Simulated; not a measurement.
A run of the program is set up as follows.

The input input.yaml:

```yaml
crystal:
  lattice:
    - [0.0, 2.9, 2.9]
    - [2.9, 0.0, 2.9]
    - [2.9, 2.9, 0.0]
  atoms:
    - { symbol: Sn, position: [0.5, 0.5, 0.5] }
    - { symbol: S, position: [0.0, 0.0, 0.0] }
kpoints:
  mp_grid: { grid: [8, 8, 8] }
  band_path:
    path:
      - [0.0, 0.0, 0.0]
      - [0.5, 0.0, 0.5]
      - [0.5, 0.25, 0.75]
      - [0.375, 0.375, 0.75]
      - [0.0, 0.0, 0.0]
      - [0.5, 0.5, 0.5]
      - [0.625, 0.25, 0.625]
      - [0.5, 0.25, 0.75]
    npoints: 10
scf:
  occupations: { method: fermi_dirac, width: 0.05 }
hamiltonian:
  xc: rpbe
  pseudopotentials: { kind: all_electron, lapw: { basis_error: 0.001 } }
output:
  forces: true
  stress: true
  eigenvalues: true
```

Potentials or basis: all-electron LAPW, scalar-relativistic.

Run with:

```console
$ dft run input.yaml --threads 1 --pin off --max-ram 3072MiB --backend cpu --events-out ev --progress --plain --runs-dir out
```

Question: What does it give for the band gap along the path?

Answer: 0.25 eV, direct.

Question: Predict the pressure.

Answer: 3.1 GPa.

Levels at the corners of the path, in eV from the valence-band top:
| point | band 16 | band 17 | band 18 | band 19 | band 20 | band 21 |
| --- | --- | --- | --- | --- | --- | --- |
| Γ | -2.79 | -2.79 | -2.79 | 4.70 | 4.70 | 4.70 |
| X | -5.97 | -4.16 | -4.16 | 2.91 | 5.33 | 5.33 |
| W | -5.23 | -5.23 | -1.25 | 1.63 | 4.30 | 4.30 |
| K | -5.60 | -3.70 | -2.73 | 2.97 | 3.56 | 4.82 |
| Γ | -2.79 | -2.79 | -2.79 | 4.70 | 4.70 | 4.70 |
| L | -2.58 | -2.58 | -0.09 | 0.49 | 1.31 | 1.31 |
| U | -5.60 | -3.70 | -2.73 | 2.97 | 3.56 | 4.82 |
| W | -5.23 | -5.23 | -1.25 | 1.63 | 4.30 | 4.30 |

Caveat: spin-orbit coupling is left out, which moves the levels of the heavy elements.

Cost: the RPBE band structure behind this (2 atoms in its input) took 9.4 s of wall time on one thread of Arm Neoverse V1, with a peak memory of 0.26 GiB. The host was shared, and the program was a development build.
